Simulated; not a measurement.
## Defect calculation, host SnS$_{2}$

Theory: DFT PBE, scalar-relativistic, plane waves, PAW. Run with 420 eV cutoff, 2×2×2 k-mesh, shifted by half a step, Gaussian smearing of 0.01 eV, collinear spin in charge -1 alone.

Host crystal, relaxed:

```
CELL_PARAMETERS angstrom
3.70312 0.00000 0.00000
-1.85156 3.20700 0.00000
0.00000 0.00000 6.82768
ATOMIC_POSITIONS crystal
Sn 0.00000 0.00000 0.00000
S 0.33333 0.66667 0.21645
S 0.66667 0.33333 0.78355
```

Supercell of 36 atoms, rows in host cell vectors: -2 0 -1; 2 2 -1; 0 -2 -1. Atoms relax at the host's cell from a start displaced at random by 0.06 Å near the defect, so other minima may exist. The cell is small, so energies carry finite-size errors of tenths of an eV. The host's Kohn–Sham gap is 1.53 eV. Atoms are taken from and returned to the elements' standard states. Charged cells are corrected for image charges with the computed static dielectric tensor (mean 12.3) and aligned with the host's potential at far atoms (alignment terms reach 0.60 eV). No band-filling term is added, and the Fermi level counts from the host's valence band top.

Starting moments were lost in some runs.

The defect is an interstitial at (0.000, 0.000, 0.500) of the host cell.

| charge | E_f at the valence band top (eV) | over the neutral state (eV) | moment (μB) | largest move (Å) | atoms near the site |
| --- | --- | --- | --- | --- | --- |
| 0 | -0.33 | 0.00 | 0.00 | 2.21 | 1 S at 1.50 Å, 3 S at 3.29 Å |
| -1 | 1.38 | 1.71 | 0.00 | 2.20 | 1 S at 1.51 Å, 1 S at 3.28 Å, 2 S at 3.29 Å |
| -2 | 3.47 | 3.80 | 0.00 | 2.22 | 1 S at 1.51 Å, 2 S at 3.28 Å, 1 S at 3.31 Å |

Among the charges computed the stable one is 0 at the valence band top and stays so across the gap. In charge -1, -2 the extra carrier would gain by moving to a band edge of the host, so it isn't bound in the gap. In charge -1, -2 the cell has partly filled bands: a level of the defect may be part filled, the carrier may sit in the host's bands, or levels may cross between the k points, so transitions that involve it are doubtful. Other sites of the defect weren't tried.

Which element is it? Judge by the nearest distance in charge 0 and covalent radii.
A. Sb
B. O
C. Nb
D. Sr
E. Y

B. The nearest neighbour is S at 1.50 Å, and the summed covalent radii with S are 2.69 Å for Nb, 1.71 Å for O, 2.44 Å for Sb, 3.00 Å for Sr, 2.95 Å for Y, so O fits best. Bonds can miss such sums by a tenth of an ångström or more.

Cost: 4 runs of about 2.4 core-hours in all, on Arm Neoverse V1 (shared hosts).